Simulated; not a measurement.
TiCo3:

```
Co Ti
1.0
     3.57100    0.00000    0.00000
     0.00000    3.57100    0.00000
     0.00000    0.00000    3.57100
Co Ti
3 1
Direct
  0.50000 0.50000 0.00000
  0.50000 0.00000 0.50000
  0.00000 0.50000 0.50000
  0.00000 0.00000 0.00000
```

Base run:

- Program: an electronic-structure code
- Functional: r2SCAN
- Potentials or basis: all-electron LAPW, scalar-relativistic
- Cutoff: 276 eV (chosen from the basis error)
- Basis error allowed: 0.002 eV/atom
- k mesh: 8 × 8 × 8
- Occupations: fermi-dirac, width 0.05 eV
- Spin: collinear spin, ferromagnetic start
- Starting moments: [2.0, 2.0, 2.0, 1.0] μB

Its results: pressure 3.3 GPa; net moment 2.89 μB per cell; site moments Co +1.30; Ti -0.70 μB.

Problem. The run is repeated on the same cell with these changes: functional from r2SCAN to PBEsol. What comes out?

Solution. Pressure -3.9 GPa; net moment 2.51 μB per cell; site moments Co +1.00; Ti -0.37 μB.

Caveats: the starting moments weren't kept.

Wall-clock times with 4 atoms in the input: PBEsol band structure, 18 s; r2SCAN band structure, 35 s. They ran on 4 threads of Arm Neoverse V2. This isn't a like-for-like benchmark. The hosts were shared with other jobs. The program was a development build.
